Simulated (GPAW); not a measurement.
# HgS (Fm-3m) in GPAW: convergence with k mesh

Aim: find how far k mesh must go before the results for HgS settle, at PBE. This setting moves, with any that are tied to it; all else stays.

Everything below comes from runs of GPAW 26.7.0. Logs are shortened: lines on timing, memory, paths and dates and some standing lists are left out, and cuts for length are marked. The log counts tension as positive stress, the text compression.

## Step 1: Starting point

The structure is cubic, space group Fm-3m (No. 225). The conventional cell has a = 5.582 Å, b = 5.582 Å, c = 5.582 Å, α = 90.00°, β = 90.00°, γ = 90.00°. Around Hg (site symmetry m-3m) lie 6 S at 2.79 Å. Around S (site symmetry m-3m) lie 6 Hg at 2.79 Å.

Measurements of this composition are mostly on another form, of space group No. 152.

## Step 2: With k mesh 2 × 2 × 2

File run.py:

```python
from ase.dft.bandgap import bandgap
from ase.io import read, write
from ase.units import GPa
from gpaw import GPAW, PW

atoms = read('HgS.xyz')

calc = GPAW(mode=PW(600),
            xc='PBE',
            kpts={'size': (2, 2, 2), 'gamma': True},
            occupations={'name': 'fermi-dirac', 'width': 0.05},
            nbands=18,
            convergence={'density': 1e-05, 'energy': 1e-05},
            maxiter=100,
            txt='gpaw.txt')
atoms.calc = calc
energy = atoms.get_potential_energy()
forces = atoms.get_forces()
stress = atoms.get_stress()
calc.write('gs.gpw')
write('result.traj', atoms)
print(f'Energy: {energy:.6f} eV')
print('Forces (eV/A):')
print(forces.round(4))
print('Stress (GPa):', (stress / GPa).round(3))
print('Fermi level:', round(calc.get_fermi_level(), 4), 'eV')
print(f'Gap: {bandgap(calc)[0]:.4f} eV, direct: {bandgap(calc, direct=True)[0]:.4f} eV')
```

File HgS.xyz:

```xyz
2
Lattice="0.0000000000 2.7907650000 2.7907650000 2.7907650000 0.0000000000 2.7907650000 2.7907650000 2.7907650000 0.0000000000" Properties=species:S:1:pos:R:3 pbc="T T T"
Hg     0.0000000000      0.0000000000      0.0000000000
S      2.7907650000      2.7907650000      2.7907650000
```

Potentials or basis: GPAW PAW data sets (gpaw-data 1.2.1), pw.

Started as:

```sh
OMP_NUM_THREADS=1 python run.py
```

gpaw.txt:

```text
__  _  _
 | _ |_)|_||  |
 |__||  | ||/\| - 26.7.0

Input parameters:
  mode=PW(ecut=600.0),
  convergence={'density': 1e-05, 'energy': 1e-05},
  kpts=MonkhorstPack(size=(2, 2, 2), gamma=True),
  maxiter=100,
  nbands=18,
  occupations=Occupations(name='fermi-dirac', width=0.05),
  xc=XC(name='PBE')

Diagonalizing LCAO Hamiltonian
Converting LCAO to pw mode

                S

       Hg

Atoms  # Å, Bohr magnetons
|   | symbol |        x |        y |        z |    initial magnetic moments |
|---|--------|----------|----------|----------|-----------------------------|
| 0 |     Hg | 0.000000 | 0.000000 | 0.000000 | ( 0.0000,  0.0000,  0.0000) |
| 1 |      S | 2.790765 | 2.790765 | 2.790765 | ( 0.0000,  0.0000,  0.0000) |

Unit cell  # Å
| periodic |        x |        y |        z |  lengths |    angles |
|----------|----------|----------|----------|----------|-----------|
|      yes | 0.000000 | 2.790765 | 2.790765 | 3.946738 | 60.000000 |
|      yes | 2.790765 | 0.000000 | 2.790765 | 3.946738 | 60.000000 |
|      yes | 2.790765 | 2.790765 | 0.000000 | 3.946738 | 60.000000 |

Number of symmetries: 48
Symmetry operations  # r_c * U_cc + t_c -> r_c
|    | kind |            matrix            |
|----|------|------------------------------|
|  0 |  σ   |  1, 0, 0,  1, 0,-1,  1,-1, 0 |
|  1 |  C2  |  1, 0, 0,  1,-1, 0,  1, 0,-1 |
|  2 |  E   |  1, 0, 0,  0, 1, 0,  0, 0, 1 |
|  3 |  σ   |  1, 0, 0,  0, 0, 1,  0, 1, 0 |
|  4 |  C4  |  1, 0,-1,  1, 0, 0,  1,-1, 0 |
|  5 |  S6  |  1, 0,-1,  1,-1, 0,  1, 0, 0 |
|  6 |  σ   |  1, 0,-1,  0, 1,-1,  0, 0,-1 |
|  7 |  C3  |  1, 0,-1,  0, 0,-1,  0, 1,-1 |
|  8 |  S6  |  1,-1, 0,  1, 0, 0,  1, 0,-1 |
|  9 |  C4  |  1,-1, 0,  1, 0,-1,  1, 0, 0 |
| 10 |  C3  |  1,-1, 0,  0,-1, 1,  0,-1, 0 |
| 11 |  σ   |  1,-1, 0,  0,-1, 0,  0,-1, 1 |
| 12 |  σ   |  0, 1, 0,  1, 0, 0,  0, 0, 1 |
| 13 |  C4  |  0, 1, 0,  0, 1,-1, -1, 1, 0 |
| 14 |  C3  |  0, 1, 0,  0, 0, 1,  1, 0, 0 |
| 15 |  S6  |  0, 1, 0, -1, 1, 0,  0, 1,-1 |
| 16 |  C2  |  0, 1,-1,  1, 0,-1,  0, 0,-1 |
[... 132 lines left out ...]
  Good broyden scale: 1.0
  Trust region scale: 1.0
  Backstep threshold: 4.0
  History deletion threshold: 6.0
  Fourier metric: weight=20.0, sigma=0.015

occupation numbers:
  Fermi-Dirac:
    width: 0.0500  # eV

poisson solver:
  ecut: 4800.0  # eV

xc functional:
  name: PBE with 2 nearest neighbor stencil

convergence criteria:
- Maximum integral of absolute [dens]ity change: 1e-05 electrons / valence electron
- Maximum [total energy] change in last 3 cyles: 1e-05 eV / valence electron
- Maximum integral of absolute [eigenst]ate change: 4e-08 eV^2 / valence electron
maximum number of iterations: 100

SCF iterations
|iter     | |      energy | eigst |  dens |
|---------|-|-------------|-------|-------|
|iter:   1| |   -4.475989 | -0.16 |       |
|iter:   2| |   -4.397797 | -2.13 | -1.40 |
|iter:   3| |   -4.188187 | -2.15 | -1.45 |
|iter:   4| |   -4.196465 | -3.04 | -1.96 |
|iter:   5| |   -4.204495 | -3.00 | -2.20 |
|iter:   6| |   -4.204982 | -4.29 | -3.23 |
|iter:   7| |   -4.205069 | -4.59 | -3.67 |
|iter:   8| |   -4.205072c| -6.13 | -4.04 |
|iter:   9| |   -4.205073c| -7.11 | -4.77 |
|iter:  10| |   -4.205073c| -8.40c| -5.17c|

Converged in 10 steps
Energy contributions relative to reference atoms: (reference = -544013.398625)

Energy contributions:
  Kinetic:          23.366937
  Coulomb:         -18.694554
  Zero:             -1.979505
  External:          0.000000
  Xc:               -6.863293
  Entropy:          -0.069315
  Spinorbit:         0.000000
  ----------------------------
  Free energy:      -4.239730
  Extrapolated:     -4.205073

dipole moment: (-19.527588, -19.527588, -19.527588)  # |e|*Ang

Fermi level: 5.724
Eigenvalues  # (at kpt = [0.000, 0.000, 0.000])
| band index |      eig [eV] | occ [0-2] |
|------------|---------------|-----------|
|          0 |       -56.928 |     2.000 |
|        ... |               |           |
|          5 |        -0.477 |     2.000 |
|          6 |        -0.465 |     2.000 |
|          7 |        -0.465 |     2.000 |
|          8 |        -0.465 |     2.000 |
|          9 |         4.373 |     2.000 |
|         10 |         4.373 |     2.000 |
|         11 |         4.373 |     2.000 |
|         12 |         4.969 |     2.000 |
|         13 |        15.258 |     0.000 |
|         14 |        15.258 |     0.000 |
|         15 |        15.258 |     0.000 |
|         16 |        16.737 |     0.000 |
|         17 |        16.737 |     0.000 |

No gap
No difference between direct/indirect transitions

Forces  # eV/Ang
|        x |       y |        z |
|----------|---------|----------|
| -0.00000 | 0.00000 |  0.00000 |  # Hg   0
|  0.00000 | 0.00000 | -0.00000 |  # S    1

Stress tensor  # eV/Ang^3
|         x |         y |         z |
|-----------|-----------|-----------|
| -0.031926 |  0.000000 |  0.000000 |
|  0.000000 | -0.031926 |  0.000000 |
|  0.000000 |  0.000000 | -0.031926 |

# Writing to gs.gpw (mode='')
```

stdout:

```text
Energy: -4.205073 eV
Forces (eV/A):
[[-0.  0.  0.]
 [ 0.  0. -0.]]
Stress (GPa): [-5.115 -5.115 -5.115  0.     0.     0.   ]
Fermi level: 5.7237 eV
Gap: 0.0000 eV, direct: 0.0000 eV
```

Run time: 3.9 s. Hardware: 1 thread of Intel Xeon Platinum 8488C (Sapphire Rapids), shared host; peak memory 0.15 GiB.

Results:

```yaml
Free_energy: -4.2397 eV
Pressure: 5.1 GPa
Band_gap_on_the_k_mesh: none (metal or under the smearing width)
```

## Step 3: With k mesh 3 × 3 × 3

Edit run.py of step 2 so:

```diff
@@ -9,3 +9,3 @@
             xc='PBE',
-            kpts={'size': (2, 2, 2), 'gamma': True},
+            kpts={'size': (3, 3, 3), 'gamma': True},
             occupations={'name': 'fermi-dirac', 'width': 0.05},
```

HgS.xyz is that of step 2.

Potentials or basis: GPAW PAW data sets (gpaw-data 1.2.1), pw.

Started as:

```sh
OMP_NUM_THREADS=1 python run.py
```

Wall time 4.3 s (1 thread of Intel Xeon Platinum 8488C (Sapphire Rapids), shared host); peak memory 0.15 GiB.

What came out:

| Item | Value |
| --- | --- |
| Free energy | -4.6648 eV |
| Pressure | 2.5 GPa |
| Band gap on the k mesh | none (metal or under the smearing width) |

## Step 4: With k mesh 4 × 4 × 4

Edit run.py of step 3 so:

```diff
@@ -9,3 +9,3 @@
             xc='PBE',
-            kpts={'size': (3, 3, 3), 'gamma': True},
+            kpts={'size': (4, 4, 4), 'gamma': True},
             occupations={'name': 'fermi-dirac', 'width': 0.05},
```

HgS.xyz is that of step 3.

Started as:

```sh
OMP_NUM_THREADS=1 python run.py
```

Run time: 5.5 s. Hardware: 1 thread of Intel Xeon Platinum 8488C (Sapphire Rapids), shared host; peak memory 0.15 GiB.

What came out:

* Free energy: -5.0162 eV
* Pressure: 0.4 GPa
* Band gap on the k mesh: none (metal or under the smearing width)

## Step 5: With k mesh 5 × 5 × 5

Edit run.py of step 4 so:

```diff
@@ -9,3 +9,3 @@
             xc='PBE',
-            kpts={'size': (4, 4, 4), 'gamma': True},
+            kpts={'size': (5, 5, 5), 'gamma': True},
             occupations={'name': 'fermi-dirac', 'width': 0.05},
```

HgS.xyz is that of step 4.

Started as:

```sh
OMP_NUM_THREADS=1 python run.py
```

Wall time 7.5 s (1 thread of Intel Xeon Platinum 8488C (Sapphire Rapids), shared host); peak memory 0.15 GiB.

It converged, with:

```yaml
Free_energy: -5.0204 eV
Pressure: 0.1 GPa
Band_gap_on_the_k_mesh: none (metal or under the smearing width)
```

## Step 6: With k mesh 6 × 6 × 6

Edit run.py of step 5 so:

```diff
@@ -9,3 +9,3 @@
             xc='PBE',
-            kpts={'size': (5, 5, 5), 'gamma': True},
+            kpts={'size': (6, 6, 6), 'gamma': True},
             occupations={'name': 'fermi-dirac', 'width': 0.05},
```

HgS.xyz is that of step 5.

Potentials or basis: GPAW PAW data sets (gpaw-data 1.2.1), pw.

Started as:

```sh
OMP_NUM_THREADS=1 python run.py
```

It took 8.7 s on 1 thread of Intel Xeon Platinum 8488C (Sapphire Rapids), shared host; peak memory 0.15 GiB.

The run converged. Its results:

```
Free energy            : -5.0009 eV
Pressure               : 0.2 GPa
Band gap on the k mesh : none (metal or under the smearing width)
```

## Step 7: With k mesh 8 × 8 × 8

Edit run.py of step 6 so:

```diff
@@ -9,3 +9,3 @@
             xc='PBE',
-            kpts={'size': (6, 6, 6), 'gamma': True},
+            kpts={'size': (8, 8, 8), 'gamma': True},
             occupations={'name': 'fermi-dirac', 'width': 0.05},
```

HgS.xyz is that of step 6.

Started as:

```sh
OMP_NUM_THREADS=1 python run.py
```

Run time: 13 s. Hardware: 1 thread of Intel Xeon Platinum 8488C (Sapphire Rapids), shared host; peak memory 0.16 GiB.

It converged, with:

- Free energy: -5.0277 eV
- Pressure: -0.2 GPa
- Band gap on the k mesh: none (metal or under the smearing width)

## Step 8: With k mesh 9 × 9 × 9

Edit run.py of step 7 so:

```diff
@@ -9,3 +9,3 @@
             xc='PBE',
-            kpts={'size': (8, 8, 8), 'gamma': True},
+            kpts={'size': (9, 9, 9), 'gamma': True},
             occupations={'name': 'fermi-dirac', 'width': 0.05},
```

HgS.xyz is that of step 7.

Started as:

```sh
OMP_NUM_THREADS=1 python run.py
```

Wall time 15 s (1 thread of Intel Xeon Platinum 8488C (Sapphire Rapids), shared host); peak memory 0.16 GiB.

It converged, with:

```
Free energy            : -5.0186 eV
Pressure               : -0.2 GPa
Band gap on the k mesh : none (metal or under the smearing width)
```

## Step 9: With k mesh 11 × 11 × 11

Edit run.py of step 8 so:

```diff
@@ -9,3 +9,3 @@
             xc='PBE',
-            kpts={'size': (9, 9, 9), 'gamma': True},
+            kpts={'size': (11, 11, 11), 'gamma': True},
             occupations={'name': 'fermi-dirac', 'width': 0.05},
```

HgS.xyz is that of step 8.

Potentials or basis: GPAW PAW data sets (gpaw-data 1.2.1), pw.

Started as:

```sh
OMP_NUM_THREADS=1 python run.py
```

Wall time 22 s (1 thread of Intel Xeon Platinum 8488C (Sapphire Rapids), shared host); peak memory 0.18 GiB.

It converged, with:

```
Free energy            : -5.0236 eV
Pressure               : -0.2 GPa
Band gap on the k mesh : none (metal or under the smearing width)
```

## Step 10: Summary

```
      k mesh  energy less the tightest run, at zero smearing (meV/atom)  pressure (GPa)  SCF cycles  CPU time (s)  peak memory (GiB)
   2 × 2 × 2                                                     407.68            5.12          10           3.9               0.15
   3 × 3 × 3                                                     181.32            2.54           9           4.3               0.15
   4 × 4 × 4                                                       4.91            0.38           9           5.5               0.15
   5 × 5 × 5                                                       3.11            0.07           9           7.5               0.15
   6 × 6 × 6                                                      12.07            0.17          10           8.7               0.15
   8 × 8 × 8                                                      -1.38           -0.24           9            13               0.16
   9 × 9 × 9                                                       2.95           -0.17          10            15               0.16
11 × 11 × 11                                                       0.00           -0.19           9            22               0.18
```

Against the tightest run, the pressure stays within 0.1 GPa from 8 × 8 × 8 on. Not settled before the last step: the energy (to 1 meV/atom). Meshes of other sizes hit other points, so gaps and Fermi surfaces needn't settle smoothly. The tightest run that finished is the yardstick and may itself not be fully converged.
